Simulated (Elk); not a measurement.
# PbS (R3m) in Elk: single point with PBE

Aim: the single point of PbS with PBE.

All numbers are computed with Elk 11.2.3 (patched build); they aren't measurements. Logs are shortened: lines on timing, memory, paths and dates and some standing lists are left out, and cuts for length are marked.

### 1 The crystal as given

Symmetry: R3m, No. 160, trigonal system. The conventional cell has a = 4.225 Å, b = 4.225 Å, c = 10.356 Å, α = 90.00°, β = 90.00°, γ = 120.00°. Pb (site symmetry 3m) has 6 S at 2.96 to 3.02 Å as nearest neighbours. Around S (site symmetry 3m) lie 6 Pb at 2.96 to 3.02 Å.

The cell is a database's computed one.

### 2 Single point, PBE

The input, elk.in:

```
tasks
  0

xctype
  20

rgkmax
  8.0

gmaxvr
  14.0

lmaxapw
  10

lmaxo
  10

nrmtscf
  1.5

nempty
  8

epspot
  1e-06

epsengy
  1e-05

maxscl
  120

stype
  3

swidth
  0.001837466

tforce
  .true.

sppath
  './'

avec
  3.99235201795 2.30498551217 6.52317632105
  -3.99235201795 2.30498551217 6.52317632105
  0.00000000000 -4.60997102452 6.52317632105

atoms
  2
  'Pb.in'
  1
  0.9805657800 0.9805657800 0.9805657800   0.000 0.000 0.000
  'S.in'
  1
  0.4750355500 0.4750355500 0.4750355500   0.000 0.000 0.000

ngridk
  8 8 8
```

The input, Pb.in:

```
 'Pb'                                       : spsymb
 'lead'                                     : spname
  -82.0000                                  : spzn
   377702.4943                              : spmass
  0.220863E-06    2.8000    53.2955    700    : rminsp, rmt, rmaxsp, nrmt
  24                                        : nstsp
   1   0   1   2.00000  T                   : nsp, lsp, ksp, occsp, spcore
   2   0   1   2.00000  T
   2   1   1   2.00000  T
   2   1   2   4.00000  T
   3   0   1   2.00000  T
   3   1   1   2.00000  T
   3   1   2   4.00000  T
   3   2   2   4.00000  T
   3   2   3   6.00000  T
   4   0   1   2.00000  T
   4   1   1   2.00000  T
   4   1   2   4.00000  T
   4   2   2   4.00000  T
   4   2   3   6.00000  T
   4   3   3   6.00000  T
   4   3   4   8.00000  T
   5   0   1   2.00000  T
   5   1   1   2.00000  T
   5   1   2   4.00000  T
   5   2   2   4.00000  F
   5   2   3   6.00000  F
   6   0   1   2.00000  F
   6   1   1   1.00000  F
   6   1   2   1.00000  F
   1                                        : apword
    0.1500   0  F                           : apwe0, apwdm, apwve
   0                                        : nlx
   5                                        : nlorb
   0   2                                    : lorbl, lorbord
    0.1500   0  F                           : lorbe0, lorbdm, lorbve
    0.1500   1  F
   1   2                                    : lorbl, lorbord
    0.1500   0  F                           : lorbe0, lorbdm, lorbve
    0.1500   1  F
   2   2                                    : lorbl, lorbord
    0.1500   0  F                           : lorbe0, lorbdm, lorbve
    0.1500   1  F
   2   2                                    : lorbl, lorbord
    0.1500   0  F                           : lorbe0, lorbdm, lorbve
   -0.7322   0  T
   0   2                                    : lorbl, lorbord
    0.1500   0  F                           : lorbe0, lorbdm, lorbve
   -0.4439   0  T
```

The input, S.in:

```
 'S'                                        : spsymb
 'sulphur'                                  : spname
  -16.0000                                  : spzn
   58450.91931                              : spmass
  0.500000E-06    2.2000    35.5775    400    : rminsp, rmt, rmaxsp, nrmt
   7                                        : nstsp
   1   0   1   2.00000  T                   : nsp, lsp, ksp, occsp, spcore
   2   0   1   2.00000  T
   2   1   1   2.00000  T
   2   1   2   4.00000  T
   3   0   1   2.00000  F
   3   1   1   2.00000  F
   3   1   2   2.00000  F
   1                                        : apword
    0.1500   0  F                           : apwe0, apwdm, apwve
   0                                        : nlx
  4    : nlorb
   0   2                                    : lorbl, lorbord
    0.1500   0  F                           : lorbe0, lorbdm, lorbve
    0.1500   1  F
   1   2                                    : lorbl, lorbord
    0.1500   0  F                           : lorbe0, lorbdm, lorbve
    0.1500   1  F
   0   2                                    : lorbl, lorbord
    0.1500   0  F                           : lorbe0, lorbdm, lorbve
   -0.6346   0  T
   2   2
    0.3000   0  F
    0.3000   1  F
```

Potentials or basis: APW+lo.

Run with:

```bash
$ OMP_NUM_THREADS=2 elk
```

INFO.OUT:

```text
┌─────────────────────────┐
│ Elk code version 11.2.3 │
└─────────────────────────┘

All units are atomic (Hartree, Bohr, etc.)

┌─────────────────────────────────────────────────┐
│ Ground-state run starting from atomic densities │
└─────────────────────────────────────────────────┘

Lattice vectors :
   3.992352018       2.304985512       6.523176321
  -3.992352018       2.304985512       6.523176321
   0.000000000      -4.609971025       6.523176321

Reciprocal lattice vectors :
  0.7869027179      0.4543184960      0.3210698285
 -0.7869027179      0.4543184960      0.3210698285
 -0.1443132100E-16 -0.9086369920      0.3210698284

Unit cell volume      :    360.1698835
Brillouin zone volume :   0.6887033725

Muffin-tin inner radius fraction :   0.1000000000E-01

Nuclei treated as point charges

Species : 1 (Pb)
 parameters loaded from : Pb.in
 name : lead
 nuclear charge    :   -82.00000000
 electronic charge :    82.00000000
 atomic mass :    377702.4943
 muffin-tin radius :    2.800000000
 number of radial points in muffin-tin :   1049
 inner part over the whole radius :   0.9991470427E-02
 number on inner part of muffin-tin    :    761
 approximate nuclear radius :   0.1047603524E-03
 number of mesh points to nuclear radius :    412
 atomic positions (lattice), magnetic fields (Cartesian) :
  1 :   0.00000000  0.00000000  0.00000000    0.00000000  0.00000000  0.00000000

Species : 2 (S)
 parameters loaded from : S.in
 name : sulphur
 nuclear charge    :   -16.00000000
 electronic charge :    16.00000000
 atomic mass :    58450.91931
 muffin-tin radius :    2.200000000
 number of radial points in muffin-tin :    597
 inner part over the whole radius :   0.9945282708E-02
 number on inner part of muffin-tin    :    422
 approximate nuclear radius :   0.6195814986E-04
 number of mesh points to nuclear radius :    199
 atomic positions (lattice), magnetic fields (Cartesian) :
  1 :   0.49446977  0.49446977  0.49446977    0.00000000  0.00000000  0.00000000

Total number of atoms per unit cell :    2
Total muffin-tin volume :    136.5545607
 ratio of muffin-tin to unit cell volume :   0.3791393088

Spin treatment :
 spin-unpolarised

Number of Bravais lattice symmetries :   12
Number of crystal symmetries         :    6
Crystal has no inversion symmetry
Complex Hermitian eigensolver will be used

k-point grid :      8     8     8
[... 89 lines left out ...]
  species : 1 (Pb)
   atom 1                    :    79.94974160     (  0.1219002229E-02)
  species : 2 (S)
   atom 1                    :    14.78241588     (  0.6688964675E-04)
 total in muffin-tins        :    94.73215748
 total calculated charge     :    97.99872312
 total charge                :    98.00000000
 error                       :   0.1276881425E-02

┌─────────────────┐
│ Loop number : 2 │
└─────────────────┘

Energies :
 Fermi                       :     0.59284186616498E-01
 sum of occupied eigenvalues :     -13180.806598042
 electron kinetic            :      24770.674119070
 core electron kinetic       :      24628.789024681
 Coulomb                     :     -45683.695324632
 Coulomb potential           :     -37402.509635175
 nuclear-nuclear             :     -1543.2589391879
 electron-nuclear            :     -50900.264254725
 Madelung                    :     -26982.440507045
 xc potential                :     -548.97108193674
 exchange                    :     -410.35364798833
 correlation                 :     -5.6714528481723
 electron entropic           :    -0.10919140128598E-06
 total energy                :     -21329.046306508
[... 9 lines left out ...]
Charges :
 core                        :    78.00000000
 valence                     :    20.00000000
 interstitial                :    3.271012358
 muffin-tins (core leakage)
  species : 1 (Pb)
   atom 1                    :    79.95399750     (  0.1217828413E-02)
  species : 2 (S)
   atom 1                    :    14.77499014     (  0.6695821073E-04)
 total in muffin-tins        :    94.72898764
 total calculated charge     :    97.99872421
 total charge                :    98.00000000
 error                       :   0.1275788022E-02

RMS change in Kohn-Sham potential (target) :   0.2528007164     (  0.1000000000E-05)
Absolute change in total energy (target)   :   0.6202097415     (  0.1000000000E-04)

[... 14 loops left out; their totals and residuals stand in TOTENERGY.OUT and RMSDVS.OUT ...]

┌──────────────────┐
│ Loop number : 17 │
└──────────────────┘

Energies :
 Fermi                       :     0.19432513419871
 sum of occupied eigenvalues :     -13170.405923023
 electron kinetic            :      24771.160448177
 core electron kinetic       :      24628.043827198
 Coulomb                     :     -45683.088679105
 Coulomb potential           :     -37397.530128311
 nuclear-nuclear             :     -1543.2589391879
 electron-nuclear            :     -50903.677459742
 Madelung                    :     -26984.323614950
 xc potential                :     -544.03624288912
 exchange                    :     -410.29776734328
 correlation                 :     -5.6753258427444
 electron entropic           :    -0.29278991821814E-05
 total energy                :     -21327.901327043
[... 9 lines left out ...]
Charges :
 core                        :    78.00000000
 valence                     :    20.00000000
 interstitial                :    3.365507690
 muffin-tins (core leakage)
  species : 1 (Pb)
   atom 1                    :    80.17102569     (  0.1168085546E-02)
  species : 2 (S)
   atom 1                    :    14.46346662     (  0.6826253622E-04)
 total in muffin-tins        :    94.63449231
 total calculated charge     :    97.99877218
 total charge                :    98.00000000
 error                       :   0.1227818139E-02

RMS change in Kohn-Sham potential (target) :   0.5470867040E-08 (  0.1000000000E-05)
Absolute change in total energy (target)   :   0.3353914508E-05 (  0.1000000000E-04)

Convergence targets achieved

┌──────────────────┐
│ Loop number : 18 │
└──────────────────┘

Energies :
 Fermi                       :     0.19432513275849
 sum of occupied eigenvalues :     -13170.405923112
 electron kinetic            :      24771.160448006
 core electron kinetic       :      24628.043827034
 Coulomb                     :     -45683.088679061
 Coulomb potential           :     -37397.530128281
 nuclear-nuclear             :     -1543.2589391879
 electron-nuclear            :     -50903.677459647
 Madelung                    :     -26984.323614921
 xc potential                :     -544.03624283697
 exchange                    :     -410.29776734081
 correlation                 :     -5.6753258429187
 electron entropic           :    -0.29279000905685E-05
 total energy                :     -21327.901327166
[... 9 lines left out ...]
Charges :
 core                        :    78.00000000
 valence                     :    20.00000000
 interstitial                :    3.365507693
 muffin-tins (core leakage)
  species : 1 (Pb)
   atom 1                    :    80.17102569     (  0.1168085543E-02)
  species : 2 (S)
   atom 1                    :    14.46346662     (  0.6826253409E-04)
 total in muffin-tins        :    94.63449231
 total calculated charge     :    97.99877218
 total charge                :    98.00000000
 error                       :   0.1227818134E-02

┌──────────────────────────────┐
│ Self-consistent loop stopped │
└──────────────────────────────┘

Warning : core states of species 1 leak from the muffin-tin :   0.1168085543E-02

Wrote STATE.OUT

Warning : forces can be off the total's slope at a low rgkmax or by a GGA

Forces :
 species :    1 (Pb)
  atom :    1
   Hellmann-Feynman          :     0.00000000    0.00000000   -0.04560917
   IBS                       :    -0.00000000   -0.00000000    0.04519512
   total force               :     0.00000000    0.00000000   -0.00041405
   total magnitude           :     0.00041405
 species :    2 (S)
  atom :    1
   Hellmann-Feynman          :    -0.00000000   -0.00000000    0.01427431
   IBS                       :     0.00000000    0.00000000   -0.01386026
   total force               :    -0.00000000   -0.00000000    0.00041405
   total magnitude           :     0.00041405
```

Wall time 72 s (2 threads of Arm Neoverse V2, shared host); peak memory 0.15 GiB.

What came out:

```
Free energy            : -580361.7608 eV
Largest force          : 0.021 eV/Å
Band gap on the k mesh : 0.46 eV, direct
```

Forces on the atoms (eV/Å):
```
Pb   0.000  0.000 -0.021
S    0.000  0.000  0.021
```

Caveat: spin-orbit coupling is left out, which as a rule narrows the gap of such compounds by several tenths of an eV; forces at this basis size can be off by some per cent; some core charge leaks from the spheres.
